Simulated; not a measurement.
**CaLaMgTaO6: field gradients at two levels of theory**

Cell: a computed structure from the Materials Project (it need not be an observed phase).

Space group Pc (No. 7); a = 5.5859, b = 5.7276, c = 9.6804 Å, β = 125.23°.

| site | Wyckoff | site symmetry | x | y | z |
| --- | --- | --- | --- | --- | --- |
| Ca | 2a | 1 | 0.7531 | 0.7956 | 0.2488 |
| La | 2a | 1 | 0.2392 | 0.2999 | 0.2477 |
| Mg | 2a | 1 | 0.9983 | 0.2464 | 0.4999 |
| Ta | 2a | 1 | 0.4987 | 0.7570 | 0.4993 |
| O9 | 2a | 1 | 0.6596 | 0.7823 | 0.7449 |
| O10 | 2a | 1 | 0.2675 | 0.0470 | 0.4570 |
| O11 | 2a | 1 | 0.8364 | 0.0537 | 0.0431 |
| O12 | 2a | 1 | 0.1640 | 0.5609 | 0.4563 |
| O13 | 2a | 1 | 0.7406 | 0.5355 | 0.0481 |
| O14 | 2a | 1 | 0.3425 | 0.2747 | 0.7550 |

One atom of each set is listed.

First run. Method: Kohn–Sham DFT, PBE, plane waves and PAW, scalar-relativistic, 420 eV cutoff, Γ-centred 5×4×3 k-points, Fermi–Dirac smearing 0.02 eV.

```csv
site,V_zz (10²¹ V/m²),η
Ca,-2.33,0.45
La,-9.81,0.71
Mg,-0.55,0.15
Ta,4.26,0.88
O9,-0.78,0.37
O10,-1.02,0.40
O11,-1.04,0.28
O12,1.51,0.92
O13,-1.73,0.51
O14,-0.80,0.51
```

Second run. The same atoms and settings, except that the functional is r2SCAN and the cutoff is 500 eV.

(1) Given the first result, estimate the second.

## Answers

(1) 

| site | V_zz | η | change of V_zz |
| --- | --- | --- | --- |
| Ca | -2.42 | 0.46 | -0.09 |
| La | -10.03 | 0.74 | -0.22 |
| Mg | -0.57 | 0.14 | -0.02 |
| Ta | 4.15 | 0.77 | -0.11 |
| O9 | -0.77 | 0.44 | +0.01 |
| O10 | -1.11 | 0.30 | -0.09 |
| O11 | -1.05 | 0.24 | -0.01 |
| O12 | -1.49 | 0.84 | – |
| O13 | -1.77 | 0.33 | -0.04 |
| O14 | -0.83 | 0.35 | -0.03 |

The largest change of V_zz along a kept axis is on La, from -9.81 to -10.03. In per cent, |V_zz| changes by +4 on Ca, +2 on La, +3 on Mg, -2 on Ta, -1 to +9 on O (all sites that start above 0.5, bar those whose gradient vanishes or changes sign or whose main axis turns by over 40°). Where |V_zz| stays above 0.1 and the axes keep their order, η moves most on O13, from 0.51 to 0.33. On O12 the largest principal value lies along another axis in the second run, so the two V_zz can't be compared directly.

Without spin–orbit coupling the gradients at and beside Ta can be off by some per cent, at some sites by more. With these PAW files V_zz is typically within 2 to 3 % of all-electron values, but misses above 10 % occur on Ta.
For the second run: The largest force is 0.3 eV/Å, so the atoms aren't at the calculated equilibrium and relaxing them would move these values.

Run times: of two timed runs behind this (inputs of 20 atoms), the shorter needed 46 s of wall time and the longer 92 s, on one thread of Intel Xeon Platinum 8488C (Sapphire Rapids). Launch command: `dft run input.yaml --threads 1 --pin off --max-ram 2560MiB --backend cpu --events-out ev --progress --plain --runs-dir out`. The hosts were shared with other jobs. The program was a development build.
